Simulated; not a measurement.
The system is EuZn2Sb2.

```
Eu Sb Zn
1.0
     4.51087    0.00000    0.00000
    -2.25543    3.90652    0.00000
     0.00000    0.00000    7.52255
Eu Sb Zn
1 2 2
Cartesian
  0.0000 0.0000 0.0000
  0.0000 2.6043 2.0117
  2.2554 1.3022 5.5108
  0.0000 2.6043 4.8031
  2.2554 1.3022 2.7194
```

The cell is a database's computed one.

| Property | Result |
| --- | --- |
| Program | unnamed code |
| Task | relaxation of cell and atoms |
| Functional | PBEsol |
| Dispersion | D4 |
| Potentials or basis | built-in PAW |
| Cutoff | 420 eV (not typed: the program's choice for these potentials) |
| k mesh | 7 × 7 × 4 |
| Occupations | fermi-dirac, width 0.05 eV |
| Spin | collinear spin, ferromagnetic start |
| Starting moments | [7.0, 0.0, 0.0, 0.0, 0.0] μB |

At the start: volume 26.51 Å³/atom.

Problem. Where does the relaxation end?

Solution. It ends after 6 steps and the volume is 24.54 Å³/atom (-7.4 %); space group P-3m1 (No. 164, to 0.05 Å); moment 6.93 μB per cell.

Step by step:
| step | energy change (eV) | largest force (eV/Å) | volume (Å³) |
| --- | --- | --- | --- |
| 1 | 0.0000 | 0.0851 | 132.56 |
| 2 | -0.1084 | 0.1079 | 120.43 |
| 3 | -0.1248 | 0.0413 | 123.27 |
| 4 | -0.1270 | 0.0256 | 122.92 |
| 5 | -0.1274 | 0.0048 | 122.71 |
| 6 | -0.1236 | 0.0052 | 122.71 |

Final structure:
```cif
data_structure
_symmetry_space_group_name_H-M 'P 1'
_symmetry_Int_Tables_number 1
_cell_length_a 4.4523
_cell_length_b 4.4523
_cell_length_c 7.1480
_cell_angle_alpha 90.000
_cell_angle_beta 90.000
_cell_angle_gamma 120.000
_cell_volume 122.71
loop_
_atom_site_label
_atom_site_type_symbol
_atom_site_fract_x
_atom_site_fract_y
_atom_site_fract_z
_atom_site_occupancy
Eu1 Eu 0.00000 0.00000 0.00000 1
Sb1 Sb 0.33333 0.66667 0.26123 1
Sb2 Sb 0.66667 0.33333 0.73877 1
Zn1 Zn 0.33333 0.66667 0.64369 1
Zn2 Zn 0.66667 0.33333 0.35631 1
```

Caveat: the plane-wave basis is chosen anew once the cell has moved, so the energies of steps on either side of that aren't comparable; a cell with one magnetic atom can't hold antiferromagnetic order, which such compounds often take; without U or exact exchange the f levels are misplaced, which can close gaps and shift moments and volumes; the PAW data sets come from PBE, with cores solved anew for the run's functional, which leaves a small shift of forces and pressure.

Cost: the PBEsol+D4 cell relaxation behind this (5 atoms in its input) needed 92 s of wall time on 2 threads of Intel Xeon Platinum 8259CL (Skylake/Cascade Lake), with a peak memory of 0.71 GiB. The command was `dft run input.yaml --threads 2 --pin off --max-ram 5632MiB --backend cpu --events-out ev --progress --plain --runs-dir out`. The host was shared, and the program was a development build.
